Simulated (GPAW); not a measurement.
# SnS (Pnma) in GPAW: single point with LDA

Aim: the single point of SnS with LDA.

All numbers are computed with GPAW 26.7.0; they aren't measurements. Logs are shortened: lines on timing, memory, paths and dates and some standing lists are left out, and cuts for length are marked. The log counts tension as positive stress, the text compression.

## Step 1: The cell of the first run

It takes space group Pnma (No. 62, orthorhombic). The conventional cell has a = 11.049 Å, b = 3.933 Å, c = 4.275 Å, α = 90.00°, β = 90.00°, γ = 90.00°. Sn (site symmetry m) has 3 S at 2.59 to 2.63 Å as nearest neighbours. S (site symmetry m) is surrounded by 3 Sn at 2.59 to 2.63 Å.

## Step 2: Single point, LDA (volume scaled by 0.96)

Input file run.py:

```python
from ase.dft.bandgap import bandgap
from ase.io import read, write
from ase.units import GPa
from gpaw import GPAW, PW

atoms = read('SnS.xyz')

calc = GPAW(mode=PW(450),
            xc='LDA',
            kpts={'size': (2, 4, 3), 'gamma': True},
            occupations={'name': 'fermi-dirac', 'width': 0.05},
            nbands=62,
            maxiter=120,
            txt='gpaw.txt')
atoms.calc = calc
energy = atoms.get_potential_energy()
forces = atoms.get_forces()
stress = atoms.get_stress()
calc.write('gs.gpw')
write('result.traj', atoms)
print(f'Energy: {energy:.6f} eV')
print('Forces (eV/A):')
print(forces.round(4))
print('Stress (GPa):', (stress / GPa).round(3))
print('Fermi level:', round(calc.get_fermi_level(), 4), 'eV')
print(f'Gap: {bandgap(calc)[0]:.4f} eV, direct: {bandgap(calc, direct=True)[0]:.4f} eV')
```

Input file SnS.xyz:

```xyz
8
Lattice="11.0486300930 0.0000000000 0.0000000000 0.0000000000 3.9331150161 0.0000000000 0.0000000000 0.0000000000 4.2754252521" Properties=species:S:1:pos:R:3 pbc="T T T"
Sn     9.7294236599      2.9498362621      3.7632293069
Sn     6.8435214796      0.9832787540      1.6255166808
Sn     4.2051086134      2.9498362621      2.6499085713
Sn     1.3192064331      0.9832787540      0.5121959452
S      1.6484556099      2.9498362621      2.2262139288
S      3.8758594366      0.9832787540      0.0885013027
S      7.1727706564      2.9498362621      4.1869239494
S      9.4001744831      0.9832787540      2.0492113233
```

Potentials or basis: the program's PAW data sets (release 1.2.1) made for this functional, pw.

The run is started by

```console
OMP_NUM_THREADS=1 python run.py
```

gpaw.txt:

```text
__  _  _
 | _ |_)|_||  |
 |__||  | ||/\| - 26.7.0

Input parameters:
  mode=PW(ecut=450.00000000000006),
  kpts=MonkhorstPack(size=(2, 4, 3), gamma=True),
  maxiter=120,
  nbands=62,
  occupations=Occupations(name='fermi-dirac', width=0.05),
  xc=XC(name='LDA')

Diagonalizing LCAO Hamiltonian
Converting LCAO to pw mode
   .--------------------------.
  /|                S     Sn  |
 * |         Sn               |
 | |   S                      |
 | |                    S     |
 | .--------------Sn----------.
 |/  Sn    S                 /
 *--------------------------*

Atoms  # Å, Bohr magnetons
|   | symbol |        x |        y |        z |    initial magnetic moments |
|---|--------|----------|----------|----------|-----------------------------|
| 0 |     Sn | 9.729424 | 2.949836 | 3.763229 | ( 0.0000,  0.0000,  0.0000) |
| 1 |     Sn | 6.843521 | 0.983279 | 1.625517 | ( 0.0000,  0.0000,  0.0000) |
| 2 |     Sn | 4.205109 | 2.949836 | 2.649909 | ( 0.0000,  0.0000,  0.0000) |
| 3 |     Sn | 1.319206 | 0.983279 | 0.512196 | ( 0.0000,  0.0000,  0.0000) |
| 4 |      S | 1.648456 | 2.949836 | 2.226214 | ( 0.0000,  0.0000,  0.0000) |
| 5 |      S | 3.875859 | 0.983279 | 0.088501 | ( 0.0000,  0.0000,  0.0000) |
| 6 |      S | 7.172771 | 2.949836 | 4.186924 | ( 0.0000,  0.0000,  0.0000) |
| 7 |      S | 9.400174 | 0.983279 | 2.049211 | ( 0.0000,  0.0000,  0.0000) |

Unit cell  # Å
| periodic |         x |        y |        z |   lengths |    angles |
|----------|-----------|----------|----------|-----------|-----------|
|      yes | 11.048630 | 0.000000 | 0.000000 | 11.048630 | 90.000000 |
|      yes |  0.000000 | 3.933115 | 0.000000 |  3.933115 | 90.000000 |
|      yes |  0.000000 | 0.000000 | 4.275425 |  4.275425 | 90.000000 |

Number of symmetries: 2
Symmetry operations  # r_c * U_cc + t_c -> r_c
|   | kind |            matrix            |
|---|------|------------------------------|
| 0 |  E   |  1, 0, 0,  0, 1, 0,  0, 0, 1 |
| 1 |  i   | -1, 0, 0,  0,-1, 0,  0, 0,-1 |

BZ-sampling:
  Number of BZ points: 24
  Number of IBZ points: 14

  Monkhorst-Pack size: [2, 4, 3]
  Monkhorst-Pack shift: [0.25, 0.125, 0.0]

K-points  # in reciprocal-cell coordinates
|     |                                coordinates |     weight |
|-----|--------------------------------------------|------------|
|   0 | (  0.00000000,   0.00000000,   0.00000000) | 0.04166667 |
|   1 | (  0.00000000,   0.00000000,   0.33333333) | 0.08333333 |
|   2 | (  0.00000000,   0.25000000,  -0.33333333) | 0.08333333 |
|   3 | (  0.00000000,   0.25000000,   0.00000000) | 0.08333333 |
|   4 | (  0.00000000,   0.25000000,   0.33333333) | 0.08333333 |
|   5 | (  0.00000000,   0.50000000,   0.00000000) | 0.04166667 |
|   6 | (  0.00000000,   0.50000000,   0.33333333) | 0.08333333 |
|   7 | (  0.50000000,   0.00000000,   0.00000000) | 0.04166667 |
|   8 | (  0.50000000,   0.00000000,   0.33333333) | 0.08333333 |
|   9 | (  0.50000000,   0.25000000,  -0.33333333) | 0.08333333 |
| ... |                                            |            |
|  13 | (  0.50000000,   0.50000000,   0.33333333) | 0.08333333 |

Plane wave coefficients: 4082
Cutoff: 450.00000000000006 eV

Spin-components: 1 (collinear spins)
Bands:           62
Projectors:      44
Spin-degeneracy: 2
Datatype:        complex128

Parallelization:
  kpt:    1
  domain: 1
  band:   1

Density:
  Valence electrons: 80.0
  Components: 1
  Grid points: [56 20 21]
  Charge: 0.0  # |e|

Potential:
  Grid points: [56 20 21]

species:
  Sn:
    name:    Tin
    Z:       50.0
    valence: 14
    core:    36
    charge:  0.0  # [|e|]
    compensation charges:
      type: gauss
      rc: 0.38  # [Å]
      lmax: 2
    cutoffs:
      filter: 2.23  # [Å]
      core: 2.35  # [Å]
    projectors
    | kind |    occ | energy [eV] | rcut [Å] |
    |------|--------|-------------|----------|
    |   5s |  2.000 |     -10.799 |    1.201 |
    |   5p |  2.000 |      -3.869 |    1.270 |
    |   4d | 10.000 |     -25.910 |    1.185 |
    |    s |        |      16.413 |    1.201 |
    |    p |        |      23.342 |    1.270 |
    |    d |        |       1.302 |    1.185 |

    Using partial waves for Sn as LCAO basis

  S:
    name:    Sulfur
    Z:       16.0
    valence: 6
    core:    10
    charge:  0.0  # [|e|]
    compensation charges:
      type: gauss
      rc: 0.24  # [Å]
      lmax: 2
    cutoffs:
      filter: 1.77  # [Å]
      core: 1.66  # [Å]
    projectors
    | kind |    occ | energy [eV] | rcut [Å] |
    |------|--------|-------------|----------|
    |   3s |  2.000 |     -17.278 |    0.974 |
    |   3p |  4.000 |      -7.106 |    0.979 |
    |    s |        |       9.933 |    0.974 |
    |    p |        |      20.105 |    0.979 |
    |    d |        |       0.000 |    0.900 |

    Using partial waves for S as LCAO basis

Reference energy: -714760.683018  # eV

eigensolver:
  PPCG
  Converge bands: occupied
  niter=2

density mixing:
  MSR1-Mixer
  Pratt-step length: 0.05
  Maximum mixing coefficient: 0.75
  Old densities: 10
  SVD Regularization: 0.005
  Good broyden scale: 1.0
  Trust region scale: 1.0
  Backstep threshold: 4.0
  History deletion threshold: 6.0
  Fourier metric: weight=20.0, sigma=0.015

occupation numbers:
  Fermi-Dirac:
    width: 0.0500  # eV

poisson solver:
  ecut: 3600.0000000000005  # eV

xc functional:
  name: None

convergence criteria:
- Maximum [total energy] change in last 3 cyles: 0.0005 eV / valence electron
- Maximum integral of absolute [dens]ity change: 0.0001 electrons / valence electron
- Maximum integral of absolute [eigenst]ate change: 4e-08 eV^2 / valence electron
maximum number of iterations: 120

SCF iterations
|iter     | |      energy | eigst |  dens |
|---------|-|-------------|-------|-------|
|iter:   1| |  -42.232537 | +0.15 |       |
|iter:   2| |  -42.089754 | -1.40 | -1.26 |
|iter:   3| |  -41.355131 | -1.70 | -1.31 |
|iter:   4| |  -41.263602 | -2.28 | -1.74 |
|iter:   5| |  -41.254853 | -3.36 | -2.13 |
|iter:   6| |  -41.256330c| -4.12 | -2.56 |
|iter:   7| |  -41.254286c| -4.65 | -2.83 |
|iter:   8| |  -41.254231c| -5.70 | -3.25 |
|iter:   9| |  -41.254233c| -6.86 | -3.93 |
|iter:  10| |  -41.254233c| -7.76c| -4.52c|

Converged in 10 steps
Energy contributions relative to reference atoms: (reference = -714760.683018)

Energy contributions:
  Kinetic:          50.228660
  Coulomb:         -49.358176
  Zero:              0.144627
  External:          0.000000
  Xc:              -42.269333
  Entropy:          -0.000023
  Spinorbit:         0.000000
  ----------------------------
  Free energy:     -41.254245
  Extrapolated:    -41.254233

dipole moment: (0.000030, 0.000011, 0.000012)  # |e|*Ang

Fermi level: 6.512
Eigenvalues  # (at kpt = [0.000, 0.000, 0.000])
| band index |      eig [eV] | occ [0-2] |
|------------|---------------|-----------|
|          0 |       -15.040 |     2.000 |
|        ... |               |           |
|         32 |         2.819 |     2.000 |
|         33 |         2.847 |     2.000 |
|         34 |         3.610 |     2.000 |
|         35 |         3.921 |     2.000 |
|         36 |         4.163 |     2.000 |
|         37 |         4.938 |     2.000 |
[... 8 lines left out ...]
|         46 |        10.196 |     0.000 |
|         47 |        11.175 |     0.000 |
|        ... |               |           |
|         61 |        15.327 |     0.000 |

Gap: 0.860 eV
Transition (v -> c):
  (s=0, k=1, n=39, [0.00, 0.00, 0.33]) -> (s=0, k=0, n=40, [0.00, 0.00, 0.00])
Direct/indirect transitions are different
Direct gap: 1.184 eV
Transition at: (s=0, k=1, n=39, [0.00, 0.00, 0.33])

Forces  # eV/Ang
|        x |        y |        z |
|----------|----------|----------|
|  0.18492 | -0.00000 |  0.06521 |  # Sn   0
| -0.18488 |  0.00001 |  0.06448 |  # Sn   1
|  0.18488 | -0.00001 | -0.06448 |  # Sn   2
| -0.18492 |  0.00000 | -0.06521 |  # Sn   3
| -0.24851 |  0.00002 |  0.05614 |  # S    4
|  0.24795 |  0.00001 |  0.05609 |  # S    5
| -0.24795 | -0.00001 | -0.05609 |  # S    6
|  0.24851 | -0.00002 | -0.05614 |  # S    7

Stress tensor  # eV/Ang^3
|         x |         y |        z |
|-----------|-----------|----------|
|  0.003001 | -0.000000 | 0.000001 |
| -0.000000 |  0.009474 | 0.000000 |
|  0.000001 |  0.000000 | 0.012408 |

# Writing to gs.gpw (mode='')
```

Run time: 76 s. Hardware: 1 thread of Arm Neoverse V1, shared host; peak memory 0.24 GiB.

Results:

- Free energy: -41.2542 eV
- Pressure: -1.3 GPa
- Largest force: 0.255 eV/Å
- Band gap on the k mesh: 0.86 eV, indirect (least direct gap 1.18 eV)

Forces in eV/Å, atoms in the order of the input:
```
Sn   0.185  0.000  0.065
Sn  -0.185  0.000  0.064
Sn   0.185  0.000 -0.064
Sn  -0.185  0.000 -0.065
S   -0.249  0.000  0.056
S    0.248  0.000  0.056
S   -0.248  0.000 -0.056
S    0.249  0.000 -0.056
```

Stress tensor (GPa, compression positive):
```
-0.48  0.00  0.00
 0.00 -1.52  0.00
 0.00  0.00 -1.99
```

Caveat: the k mesh is coarse (spacing up to 0.49 Å⁻¹), so the values aren't converged; the cutoff is short for stress and forces, so pressures can be off by a GPa or more; spin-orbit coupling is left out, which moves the levels of the heavy elements; an odd mesh through Γ misses points on the zone boundary, where band edges often lie.
